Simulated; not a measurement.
## How the functional moves the response of MgTe (F-43m) (PBEsol, LDA and r²SCAN)

```
Mg Te
1.0
     0.00000    3.21941    3.21941
     3.21941    0.00000    3.21941
     3.21941    3.21941    0.00000
Mg Te
1 1
Direct
  0.00000 0.00000 0.00000
  0.25000 0.25000 0.25000
```

This cell (33.37 Å³ an atom) was relaxed by PAW under PBEsol, and each functional gets its own cell relaxed so. Quantity: Kohn-Sham band edges (generalised Kohn-Sham for r²SCAN; the gap between refined extrema, the direct gap on the fine mesh). The structure is a database entry and needn't be the stable phase.

Runs: (1) PBEsol, all-electron LAPW, scalar-relativistic; k mesh 6×6×6, fixed occupations, basis error target 1 meV/atom. (2) LDA, all-electron LAPW, scalar-relativistic; k mesh 8×8×8, fixed occupations, basis error target 1 meV/atom. (3) r²SCAN, all-electron LAPW, scalar-relativistic; k mesh 6×6×6, fixed occupations, basis error target 1 meV/atom.

Under PBEsol: gap = 2.35 eV, least direct gap = 2.35 eV, electron conductivity mass = 0.164 mₑ, ε∞ without local fields (PAW) = 6.23.

Problem. Which way does LDA move the volume, and by how much?

Solution. a = 6.370 Å, 32.32 Å³ an atom: 3.2 % smaller.

Problem. What does LDA give for these quantities?

Solution. 

| quantity | PBEsol | LDA | change |
| --- | --- | --- | --- |
| gap | 2.35 eV | 2.38 eV | +1 % |
| least direct gap | 2.35 eV | 2.38 eV | +1 % |
| electron conductivity mass | 0.164 mₑ | 0.161 mₑ | -2 % |
| ε∞ without local fields (PAW) | 6.23 | 6.34 | +2 % |

Problem. Which way does r²SCAN move the volume, and by how much?

Solution. a = 6.464 Å, 33.76 Å³ an atom: 1.2 % larger.

Problem. What does r²SCAN give for these quantities?

Solution. 

| quantity | PBEsol | r²SCAN | change |
| --- | --- | --- | --- |
| gap | 2.35 eV | 3.11 eV | +33 % |
| least direct gap | 2.35 eV | 3.11 eV | +33 % |
| electron conductivity mass | 0.164 mₑ | 0.191 mₑ | +17 % |
| ε∞ without local fields (PAW) | 6.23 | 5.26 | -16 % |

Caveats: no spin-orbit coupling on heavy atoms; semilocal gaps are low, and light masses and ε∞ follow the gap; this zinc-blende form is metastable at ambient conditions.

Time and hardware: 9 timed runs behind this (inputs of 2 atoms) took 5.9 to 73 s of wall time each (median 31 s), on one thread of AMD EPYC 9R45 (Zen 5) or Arm Neoverse V1. For example: r2SCAN band structure (2 runs), 19 to 31 s each; LDA band structure (2 runs), 48 to 53 s each; PBEsol band structure (2 runs), 60 to 73 s each. Launch command: `dft run input.yaml --threads 1 --pin off --max-ram 3072MiB --backend cpu --events-out ev --progress --plain --runs-dir out`. The times give a sense of scale, and aren't a controlled comparison. The hosts were shared, and the program was a development build.
